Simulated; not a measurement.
# CoO: the effect of functional

Crystal: CoO.

```
Co O
1.0
     3.23972    0.00000    0.00000
    -1.61986    2.80568    0.00000
     0.00000    0.00000    5.29752
Co O
2 2
Direct
  0.33333 0.66667 0.50336
  0.00000 0.00000 0.00347
  0.33333 0.66667 0.87156
  0.00000 0.00000 0.37161
```

Measurements of this composition are mostly on another form, of space group No. 225.

The cell isn't the ideal one: volume scaled by 1.04.

Alike in all runs:

```yaml
Program: an electronic-structure code
Task: single point
Potentials_or_basis: all-electron LAPW, scalar-relativistic
Basis_error_allowed: 0.002 eV/atom
k_mesh: 10 × 10 × 5
Occupations: fermi-dirac, width 0.05 eV
Spin: collinear spin, ferromagnetic start
Starting_moments: "[2.0, 2.0, 0.0, 0.0] μB"
```

**Question.** One run gave: pressure -13.3 GPa. Which functional did it use?
A. LDA
B. r2SCAN
C. PBEsol

**Answer.** C.

```csv
functional,cutoff,pressure (GPa)
LDA,402 eV (chosen from the basis error),-21.3
PBEsol,403 eV (chosen from the basis error),-13.3
r2SCAN,403 eV (chosen from the basis error),-4.8
```

Caveats: the starting moments weren't kept.

Wall time of the runs with 4 atoms in the input: LDA single point, 90 s; PBEsol single point, 1.7 min; r2SCAN single point, 1.8 min. They ran on 4 threads of Intel Xeon at 2.7 GHz. This isn't a like-for-like benchmark. The hosts were shared, and the program was a development build.
